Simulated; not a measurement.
AlAs, DFT, PBE, PAW with the program's default frozen-core files, scalar-relativistic, run on 1 thread of Intel(R) Xeon(R) Platinum 8488C (Sapphire Rapids) on a shared host.

The cell is COD entry 1540257, as deposited and not checked against the literature; nothing was relaxed. The listed cell was then made from it by scaling, straining or moving an atom.

Command: `dft run input.yaml --threads 1 --pin off --max-ram 3072MiB --backend cpu --events-out ev --progress --plain --runs-dir out`

```yaml
crystal:
  lattice:
    - [0.0, 2.8304, 2.745488]
    - [2.8304, 0.0, 2.745488]
    - [2.8304, 2.8304, 0.0]
  atoms:
    - { symbol: Al, position: [0.0, 0.0, 0.0] }
    - { symbol: As, position: [0.75, 0.75, 0.75] }
kpoints:
  mp_grid: { grid: [10, 10, 10] }
scf:
  occupations: { method: fermi_dirac, width: 0.05 }
hamiltonian:
  xc: pbe
  pseudopotentials: { kind: paw }
output:
  forces: true
  stress: true
  eigenvalues: true
  efg: { contact_densities: true }
  write_density: true
  write_potential: true
  elf: true
  volumetric_format: npy
```

(1) How large is the problem that the program sets up?

(2) About how long does it take, and how much memory does it use?

(3) And the same cell and mesh by crystal-made all-electron datasets, asked for forces, stress, eigenvalues, efg, on the same hardware?

Answers

(1) 102 irreducible k-points, 877 plane waves at Γ, 13 bands.

(2) 5.4 s of wall time for 6 SCF iterations, with a peak of 0.46 GiB. Times on shared machines scatter by tens of per cent.

(3) 7.6 s, peak memory 0.51 GiB.
